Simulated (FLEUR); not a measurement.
# AlP (F-43m) in FLEUR: single point with PBEsol

Aim: the single point of AlP with PBEsol.

Program: FLEUR MaX-R8.1 (later development tree). These are calculated values, not measurements. Logs are shortened: lines on timing, memory, paths and dates and some standing lists are left out, and cuts for length are marked.

**What was measured.**

A printed reference work, data compilation reports, for a bulk crystal of AlP at 4.2 K: band gap 2.505 eV (indirect).

The runs below are set against these values where they give the same quantity.

## 1. Starting point

The structure is cubic, space group F-43m (No. 216). The conventional cell has a = 5.451 Å, b = 5.451 Å, c = 5.451 Å, α = 90.00°, β = 90.00°, γ = 90.00°. P (site symmetry -43m) is surrounded by 4 Al at 2.36 Å. Al (site symmetry -43m) is surrounded by 4 P at 2.36 Å.

## 2. Single point, PBEsol

Input file inp.xml:

```xml
<?xml version="1.0" encoding="UTF-8" standalone="no"?>
<fleurInput fleurInputVersion="0.39">
   <comment>
      AlP                                                                                                 
   </comment>
   <calculationSetup>
      <cutoffs Kmax="4.9" Gmax="15.2" GmaxXC="15.2" numbands="0"/>
      <scfLoop itmax="60" minDistance="0.00001" maxIterBroyd="15" imix="Anderson" alpha="0.05" precondParam="0.0" spinf="2.0" sdNocoIR="T"/>
      <coreElectrons ctail="T" frcor="F" kcrel="0" coretail_lmax="0"/>
      <xcFunctional name="PBEs" relativisticCorrections="F"/>
      <magnetism jspins="1"/>
      <soc l_soc="F" theta="0.0" phi="0.0" spav="F"/>
      <expertModes spex="0" secvar="F"/>
      <geometryOptimization l_f="F" forcealpha="1.0" forcemix="BFGS" epsdisp="0.00001" epsforce="0.00001"/>
      <ldaU l_linMix="F" mixParam="0.05" spinf="1.0"/>
   </calculationSetup>
   <cell>
      <bzIntegration valenceElectrons="22.0" mode="hist" fermiSmearingEnergy="0.00183747">
         <kPointListSelection listName="default-1"/>
         <!-- k-points included here -->
         <xi:include xmlns:xi="http://www.w3.org/2001/XInclude" href="kpts.xml"> </xi:include>
      </bzIntegration>
      <!-- symmetry operations included here -->
      <xi:include xmlns:xi="http://www.w3.org/2001/XInclude" href="sym.xml"> </xi:include>
      <bulkLattice scale="1.0">
         <bravaisMatrix>
            <row-1>    0.0000000000000000     5.1504485525972994     5.1504485525972994</row-1>
            <row-2>    5.1504485525972994     0.0000000000000000     5.1504485525972994</row-2>
            <row-3>    5.1504485525972994     5.1504485525972994     0.0000000000000000</row-3>
         </bravaisMatrix>
      </bulkLattice>
   </cell>
   <atomSpecies>
      <species name="Phosphorous (P)" element="P" atomicNumber="15">
         <mtSphere radius="2.0" gridPoints="685" logIncrement="0.017"/>
         <atomicCutoffs lmax="8" lnonsphr="8"/>
         <electronConfig flipSpins="F">
            <coreConfig>(1s1/2) (2s1/2)</coreConfig>
            <valenceConfig>(2p1/2) (2p3/2) (3s1/2) (3p1/2) (3p3/2)</valenceConfig>
            <stateOccupation state="(3p1/2)" spinUp="0.500000" spinDown="0.500000"/>
            <stateOccupation state="(3p3/2)" spinUp="1.000000" spinDown="1.000000"/>
         </electronConfig>
         <energyParameters s="3" p="3" d="3" f="4"/>
         <lo type="SCLO" l="1" n="2" eDeriv="0"/>
         <lo type="SCLO" l="0" n="3" eDeriv="2"/>
         <lo type="SCLO" l="2" n="3" eDeriv="2"/>
         <lo type="SCLO" l="3" n="4" eDeriv="2"/>
      </species>
      <species name="Aluminum (Al)" element="Al" atomicNumber="13">
         <mtSphere radius="2.0" gridPoints="685" logIncrement="0.017"/>
         <atomicCutoffs lmax="8" lnonsphr="8"/>
         <electronConfig flipSpins="F">
            <coreConfig>(1s1/2)</coreConfig>
            <valenceConfig>(2s1/2) (2p1/2) (2p3/2) (3s1/2) (3p1/2) (3p3/2)</valenceConfig>
            <stateOccupation state="(3p1/2)" spinUp="0.166667" spinDown="0.166667"/>
            <stateOccupation state="(3p3/2)" spinUp="0.333333" spinDown="0.333333"/>
         </electronConfig>
         <energyParameters s="3" p="3" d="3" f="4"/>
         <lo type="SCLO" l="0" n="2" eDeriv="0"/>
         <lo type="SCLO" l="1" n="2" eDeriv="0"/>
         <lo type="SCLO" l="2" n="3" eDeriv="2"/>
         <lo type="SCLO" l="3" n="4" eDeriv="2"/>
      </species>
   </atomSpecies>
   <atomGroups>
      <atomGroup species="Phosphorous (P)">
         <relPos label="                   1">-1.000/4.000 -1.000/4.000 -1.000/4.000</relPos>
         <force calculate="T" relaxXYZ="TTT"/>
      </atomGroup>
      <atomGroup species="Aluminum (Al)">
         <relPos label="                   2">.0000000000 .0000000000 .0000000000</relPos>
         <force calculate="T" relaxXYZ="TTT"/>
      </atomGroup>
   </atomGroups>
   <output dos="F" band="F" slice="F">
      <checks vchk="F" cdinf="F"/>
      <bandDOS minEnergy="-.5*Htr" maxEnergy="0.5*Htr" sigma="0.015" storeEVData="T"/>
      <vacuumDOS vacdos="F" integ="F" star="F" nstars="0" locx1="0.0" locy1="0.0" locx2="0.0" locy2="0.0" nstm="0" tworkf="0.0"/>
      <unfoldingBand unfoldBand="F" supercellX="1" supercellY="1" supercellZ="1"/>
      <plotting iplot="0" polar="F">
         <plot TwoD="T" vec1="  1.0  0.0  0.0" vec2="  0.0  1.0  0.0" vec3="  0.0  0.0  1.0" zero="  0.0  0.0  0.0" file="plot"/>
      </plotting>
      <chargeDensitySlicing numkpt="0" minEigenval="0.0" maxEigenval="0.0" nnne="0" pallst="F"/>
      <specialOutput eonly="F"/>
      <moessbauerParams electricFieldGradient="T" isomerShift="T" coreHyperfine="T" valenceHyperfine="T"/>
      <magneticCircularDichroism mcd="F" energyLo="-10.0" energyUp="0.0"/>
   </output>
  <!-- We include the file relax.xml here to enable relaxations (see documentation) -->
  <xi:include xmlns:xi="http://www.w3.org/2001/XInclude" href="relax.xml"> <xi:fallback/> </xi:include>
</fleurInput>
```

Input file crystal.txt:

```
AlP
&input cartesian=F /
0.0000000000  2.7255000000  2.7255000000
2.7255000000  0.0000000000  2.7255000000
2.7255000000  2.7255000000  0.0000000000
1.8897261246
1.0 1.0 1.0

2
15 0.7500000000  0.7500000000  0.7500000000
13 0.0000000000  0.0000000000  0.0000000000

&kpt div1=8 div2=8 div3=8 gamma=T /
```

Potentials or basis: all-electron, FLAPW.

Launch:

```bash
inpgen -f crystal.txt -profile fastHighL
# inp.xml edited to the form shown
fleur_MPI
```

Log:

```text
Welcome to FLEUR        (www.flapw.de)
      MaX-Release 8.1          (www.max-centre.eu)

 ========== k-point set info ==========
 Selected k-point list: default-1
 k-point list type: mesh
 8 x 8 x 8
 Number of k points: 29

 ------------Calculation Setup---------------------------
 Number of MPI-tasks      :            1
 Number of PE/node        :            1
 Number of OMP-threads    :            1
 Most efficient MPI parallelization for:
           1          29
 Additional eigenvalue parallelization possible
 Number of basis functions:          616
 Approximate size of matrices (H+S) per k-point:         0.011 GB
 --------------------------------------------------------
 Iteration:     1   Distance:       7.99893673 me/bohr^3
 Iteration:     2   Distance:       7.40617386 me/bohr^3
 Iteration:     3   Distance:       3.14336984 me/bohr^3
 Iteration:     4   Distance:       0.80180897 me/bohr^3
 Iteration:     5   Distance:       0.46978283 me/bohr^3
 Iteration:     6   Distance:       0.06574351 me/bohr^3
 Iteration:     7   Distance:       0.06546910 me/bohr^3
 Iteration:     8   Distance:       0.01165088 me/bohr^3
 Iteration:     9   Distance:       0.00117395 me/bohr^3
 Iteration:    10   Distance:       0.00093615 me/bohr^3
 Iteration:    11   Distance:       0.00017380 me/bohr^3
 Iteration:    12   Distance:       0.00019415 me/bohr^3
 Iteration:    13   Distance:       0.00001069 me/bohr^3
 Iteration:    14   Distance:       0.00000089 me/bohr^3

 ********************************************************************
 Run finished successfully
 Stop message:
   all done
 ********************************************************************
```

out.xml (last iteration):

```text
<iteration numberForCurrentRun="   14" overallNumber="   14">
         <energyParameters units="Htr">
            <atomicEP atomType="1" spin="1" branch="3s" branchLowest="-5.94" branchHighest="1.00" value="-0.2432741275"/>
            <atomicEP atomType="1" spin="1" branch="3p" branchLowest="-4.12" branchHighest="1.53" value="-0.0240411737"/>
            <atomicEP atomType="1" spin="1" branch="3d" branchLowest="-9.99" branchHighest="2.03" value="0.1856440244"/>
            <atomicEP atomType="1" spin="1" branch="4f" branchLowest="-9.99" branchHighest="4.57" value="0.3531431501"/>
            <loAtomicEP atomType="1" spin="1" branch="2p" branchLowest="-9.99" branchHighest="-4.12" value="-4.1275836575"/>
            <loAtomicEP atomType="1" spin="1" branch="3s" branchLowest="-5.94" branchHighest="1.00" value="-0.2432741275"/>
            <loAtomicEP atomType="1" spin="1" branch="3d" branchLowest="-9.99" branchHighest="2.03" value="0.1856433368"/>
            <loAtomicEP atomType="1" spin="1" branch="4f" branchLowest="-9.99" branchHighest="4.57" value="0.3531475602"/>
            <atomicEP atomType="2" spin="1" branch="3s" branchLowest="-3.56" branchHighest="1.89" value="-0.0865460990"/>
            <atomicEP atomType="2" spin="1" branch="3p" branchLowest="-2.15" branchHighest="2.31" value="0.0558548606"/>
            <atomicEP atomType="2" spin="1" branch="3d" branchLowest="-9.99" branchHighest="2.42" value="0.2248124211"/>
            <atomicEP atomType="2" spin="1" branch="4f" branchLowest="-9.99" branchHighest="4.84" value="0.3891355975"/>
            <loAtomicEP atomType="2" spin="1" branch="2s" branchLowest="-55.01" branchHighest="-3.56" value="-3.5722204878"/>
            <loAtomicEP atomType="2" spin="1" branch="2p" branchLowest="-9.99" branchHighest="-2.15" value="-2.1640697993"/>
            <loAtomicEP atomType="2" spin="1" branch="3d" branchLowest="-9.99" branchHighest="2.42" value="0.2248126676"/>
            <loAtomicEP atomType="2" spin="1" branch="4f" branchLowest="-9.99" branchHighest="4.84" value="0.3891397987"/>
         </energyParameters>
         <eigenvalues>
            <eigenvaluesAt spin="1" ikpt="1" k_x="0.00000000" k_y="0.00000000" k_z="0.00000000">
                      -4.1274729097       -4.1274729097       -4.1274729097       -3.5721852012       -2.1639072814
                      -2.1639072814       -2.1639072814       -0.2461122385        0.1785553411        0.1785553411
                       0.1785553411        0.2974649222        0.3442973824        0.3442973824        0.3442973824
                       0.5011934354        0.5011934354        0.5511559695
            </eigenvaluesAt>
            <eigenvaluesAt spin="1" ikpt="2" k_x="0.00000000" k_y="0.00000000" k_z="0.12500000">
                      -4.1274728948       -4.1274728364       -4.1274728364       -3.5721850226       -2.1639093112
                      -2.1639074334       -2.1639074334       -0.2396970131        0.1328511166        0.1730232957
                       0.1730232957        0.3127674662        0.3548101782        0.3548101782        0.3637239646
                       0.4826209664        0.4826209664        0.5743986780
            </eigenvaluesAt>
            <eigenvaluesAt spin="1" ikpt="3" k_x="0.00000000" k_y="0.00000000" k_z="0.25000000">
                      -4.1274728224       -4.1274728224       -4.1274728093       -3.5721846362       -2.1639140854
                      -2.1639081653       -2.1639081653       -0.2216146019        0.0603906330        0.1620847827
                       0.1620847827        0.2984141631        0.3658148819        0.3658148819        0.4310011155
                       0.4817066028        0.4817066028        0.5534903531
            </eigenvaluesAt>
            <eigenvaluesAt spin="1" ikpt="4" k_x="0.00000000" k_y="0.00000000" k_z="0.37500000">
                      -4.1274729247       -4.1274729247       -4.1274728719       -3.5721842705       -2.1639191638
                      -2.1639092647       -2.1639092647       -0.1972090109       -0.0006851047        0.1533736932
                       0.1533736932        0.2844797912        0.3583367269        0.3583367269        0.4737064642
                       0.5332385812        0.5332385812        0.5653929642
            </eigenvaluesAt>
         </eigenvalues>
         <bandgap value="1.4322085443" units="eV"/>
         <sumValenceSingleParticleEnergies value="-44.7804671690" units="Htr"/>
         <FermiEnergy value="0.1785553411" units="Htr"/>
         <valenceDensity>
            <mtCharges spin="1">
               <mtCharge atomType="1" total="8.8449338" s="1.0758606" p="7.7357695" d="0.0312879" f="0.0015281"/>
               <mtCharge atomType="2" total="8.9087082" s="2.4172574" p="6.4135397" d="0.0709415" f="0.0058023"/>
            </mtCharges>
            <spinDependentCharge spin="1" total="22.0000000" interstitial="4.2463579" mtSpheres="17.7536421"/>
            <totalCharge value="22.0000000000"/>
         </valenceDensity>
         <coreStates atomType="     1" atomicNumber=" 15" spin="1" kinEnergy="    244.9615618513" eigValSum="   -163.8635716093" lostElectrons=" 0.000106">
            <state n="1" l="0" j="0.5" energy="-75.9936979105" weight="1.0000000000"/>
            <state n="2" l="0" j="0.5" energy="-5.9380878941" weight="1.0000000000"/>
         </coreStates>
         <coreStates atomType="     2" atomicNumber=" 13" spin="1" kinEnergy="    158.8670290730" eigValSum="   -110.0254299729" lostElectrons=" 0.000000">
            <state n="1" l="0" j="0.5" energy="-55.0127149865" weight="1.0000000000"/>
         </coreStates>
         <allElectronCharges>
            <spinDependentCharge spin="1" total="28.0000000" interstitial="4.2464639" mtSpheres="23.7535361"/>
            <totalCharge value="27.9999999969"/>
         </allElectronCharges>
         <moessbauerParams unitsHFF="kG" unitsIS="e/bohr^3" unitsEFG="Htr/bohr^2">
            <coreIsomerShift atomType="1" isTotal="2368.28965">
               <shell n="1" l="0" isomerShift="2205.92247"/>
               <shell n="2" l="0" isomerShift="162.36718"/>
            </coreIsomerShift>
            <coreIsomerShift atomType="2" isTotal="1397.30526">
               <shell n="1" l="0" isomerShift="1397.30526"/>
            </coreIsomerShift>
            <isomerShift atomType="1" nucleusRadius="0.0000742" averageDensity="2380.52008"/>
            <isomerShift atomType="2" nucleusRadius="0.0000708" averageDensity="1495.69860"/>
            <electricFieldGradient atomType="1" VXX="0.00000" VYY="0.00000" VZZ="0.00000" asymParam="0.00000">
            </electricFieldGradient>
            <electricFieldGradient atomType="2" VXX="0.00000" VYY="0.00000" VZZ="0.00000" asymParam="0.00000">
            </electricFieldGradient>
         </moessbauerParams>
         <totalEnergy                                    value="     -583.9131293652" units="Htr">
            <sumOfEigenvalues                            value="     -318.6694687512">
               <coreElectrons value="-273.8890015822"/>
               <valenceElectrons value="-44.7804671690"/>
            </sumOfEigenvalues>
            <densityCoulombPotentialIntegral value="-850.9136632377"/>
            <densityEffectivePotentialIntegral value="-904.1047875561"/>
            <chargeDenXCDenIntegral value="-40.7694985951"/>
            <FockExchangeEnergyValence value="0.0000000000"/>
            <FockExchangeEnergyCore value="0.0000000000"/>
            <atomTypeDependentContributions atomType="1">
               <electronNucleiInteractionDifferentMTs value="402.2411389227"/>
               <MadelungTerm value="-8.4800105920"/>
            </atomTypeDependentContributions>
            <atomTypeDependentContributions atomType="2">
               <electronNucleiInteractionDifferentMTs value="285.5728505946"/>
               <MadelungTerm value="-6.8281178469"/>
            </atomTypeDependentContributions>
            <tkbTimesEntropy value="0.0000000000"/>
            <freeEnergy value="-583.9131293652"/>
            <extrapolationTo0K value="-583.9131293652"/>
         </totalEnergy>
         <densityConvergence units="me/bohr^3">
            <chargeDensity spin="1" distance="0.0000008884"/>
         </densityConvergence>
      </iteration>
```

Run time: 55 s. Hardware: 1 thread of Intel Xeon 6975P-C (Granite Rapids), shared host; peak memory 0.07 GiB.

What came out:

```yaml
Free_energy: -15889.0857 eV
Band_gap_on_the_k_mesh: 1.43 eV, indirect (least direct gap 3.24 eV)
Valence_electrons_inside_the_program's_atomic_spheres: P 8.84; Al 8.91 (radii P 2.0, Al 2.0 bohr)
```

Core levels (eV from the Fermi level):
```tsv
atom	levels
1 P	1s1/2 -2072.8, 2s1/2 -166.4
2 Al	1s1/2 -1501.8
```

## 3. Against experiment

Step 2. Against the measured gap of AlP, 2.505 eV (indirect; 4.2 K; a printed reference work, data compilation), the calculated 1.43 eV is off by -1.07 eV. The value is that of PBEsol on a finite k mesh, which can miss the band edges, without temperature or zero-point motion. Semilocal functionals fall short of measured gaps as a rule.
